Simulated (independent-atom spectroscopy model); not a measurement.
## Electron-excited X-ray lines of Li₂Si₂O₅

Material: Li₂Si₂O₅, density 2.47 g/cm³ (from a DFT-relaxed cell). Calculated thin-foil intensities (RBEB ionisation, xraylib yields and rates) for an ideal detector. Only a fixed set of main lines is modelled (Kα, Kβ; from Sc Lℓ, Lη, Lα, Lβ1-4,6,15, Lγ1-3; from Gd Mα and Mβ, which are rough), and Siegbahn partners within 80 eV are merged at their weighted mean. Lines under 0.5 % are left out.

Conditions: 120 keV beam, spectrum up to 20 keV.

Peaks as energy (keV) (assignment, relative intensity): 0.525 (O Kα1,2, 100.0), 1.740 (Si Kα1,2, 65.4), 1.836 (Si Kβ1,3, 1.8).

Problem. How do the shares of the listed intensity compare with the atomic fractions?

Solution. O: 59.8 % of the intensity, 55.6 % of the atoms; Si: 40.2 % of the intensity, 22.2 % of the atoms. Ionisation cross sections and fluorescence yields differ from line to line. No peak is listed for Li (not excited, outside the range or under the cut).
